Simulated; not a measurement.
HfH2: moving Hf off its site

HfH2, I4/mmm, a = 3.478 Å, c = 4.361 Å (as given, not relaxed at this level: -5.1 GPa). The structure is a COD entry; whether it is the stable form wasn't checked. The program: PBEsol, PAW, 420 eV, Γ-centred 20×20×20 mesh on 3 atoms, Gaussian smearing 0.15 eV; no spin polarisation.

```
CELL_PARAMETERS angstrom
-1.73900 1.73900 2.18050
1.73900 -1.73900 2.18050
1.73900 1.73900 -2.18050
ATOMIC_POSITIONS crystal
Hf 0.00000 0.00000 0.00000
H 0.75000 0.25000 0.50000
H 0.25000 0.75000 0.50000
```

Atom 1 (Hf) moves by x along the unit vector (-0.847, 0.000, -0.531), with its periodic images; all else is held. y is the free energy of the cell over the start, F the force along the path summed over the moved atoms. Symmetry makes y even in x.

| x (Å) | y (meV) | F (eV/Å) |
| --- | --- | --- |
| -0.200 | ? | ? |
| -0.100 | 40.9 | 0.83 |
| 0.000 | 0.0 | 0.00 |
| 0.050 | 10.1 | -0.41 |
| 0.150 | 93.9 | -1.30 |
| 0.175 | 129.5 | -1.55 |

Fit y = c2 x² + c4 x⁴ to the energies of the other rows, give the force constant, and predict energy and force of the missing row.

Least squares on the rows shown. y = 4022.0 x² + 6741.7 x⁴. The force constant is 2 c2 = 8.04 eV/Å², for the cell as given, at -5.1 GPa (for all images moving together, not for a lone atom). The force −dy/dx at the missing row is 1.82 eV/Å (computed 1.82). At x = -0.200 the fit asked for gives 171.7 meV. The run gave 171.7 meV, the same to the digits shown.

Spin–orbit coupling is left out, which can shift energies with elements as heavy as these.

Cost: 6 of the runs behind this (PBEsol single point; inputs of 3 atoms) took 19 s to 2.1 min of wall time each (median 88 s), on one thread of Arm Neoverse V1. Launch command: `dft run input.yaml --threads 1 --pin off --max-ram 2560MiB --backend cpu --events-out ev --progress --plain --runs-dir out`. The hosts were shared with other jobs. The program was a development build.
